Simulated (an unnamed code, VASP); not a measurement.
AlP: VASP beside the unnamed code

```
Al P
1.0
     3.86348    0.00000    0.00000
    -1.93174    3.34587    0.00000
     0.00000    0.00000    6.34144
Al P
2 2
Direct
  0.33333 0.66667 0.98824
  0.66667 0.33333 0.48824
  0.33333 0.66667 0.37493
  0.66667 0.33333 0.87493
```

Change from the starting cell: all Al atoms moved -0.075 Å, as atom 1 along Cartesian [0 0 1].

Alike in both runs: task single point; functional LDA; k mesh 9 × 9 × 4; occupations gaussian, width 0.05 eV; no spin polarisation.

|  | VASP | unnamed code |
| --- | --- | --- |
| version | VASP 6.6.1 | unnamed code |
| potentials or method | VASP PAW LDA potentials, release 64 (Al, P) | scalar-relativistic, plane waves, PAW |
| plane-wave cutoff (eV) | 520 | 420 |
| valence electrons in the cell | 16 | 16 |

```tsv
	VASP	unnamed code	unnamed code less VASP
gap on the k mesh at the Fermi level (eV)	1.65	1.65	+0.001
least direct gap on the mesh (eV)	2.06	2.06	-0.006
pressure (GPa)	-1.6	-1.7	-0.05
largest component of the traceless stress (GPa)	2.31	2.29	-0.018
rms of the force components (eV/Å)	0.355	0.354	-0.0008
```

Atom by atom the forces differ by 0.001 eV/Å (rms over components).

Caveats: an odd mesh through Γ misses points on the zone boundary, where band edges often lie.
